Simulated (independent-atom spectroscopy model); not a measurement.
Calculated core-loss signals from Born partial cross sections, each subshell integrated from its own tabulated edge; fine structure, white lines and giant resonances are missing. Listed are K, p, d and f edges from 35 to 3200 eV; where a pair is split by more than 0.35 of the window only the lower edge is given, and overlap of windows is ignored. Conditions: 200 keV beam, collection semi-angle 20 mrad, window 100 eV.

Task: Every element of the compound shows at least one peak. Which elements are present, and in what ratio?

| edge (eV) | relative intensity |
| --- | --- |
| 49 | 100.0 |
| 284 | 6.0 |
| 532 | 5.2 |
| 1071 | 0.37 |
| 1303 | 0.12 |

In this model the signal per atom, relative to the largest, is 1.00 for the peak at 49, 0.0299 for the peak at 284, 0.00874 for the peak at 532, 0.00186 for the peak at 1071.

Result: Na₂MgC₂O₆. Assignments: 49 Mg L2,3, 284 C K, 532 O K, 1071 Na K, 1303 Mg K. Intensity over signal per atom gives Mg 100.0/1.00 ≈ 100, C 6.0/0.0299 ≈ 200, O 5.2/0.00874 ≈ 600, Na 0.37/0.00186 ≈ 200, in the ratio 1 : 2 : 6 : 2.
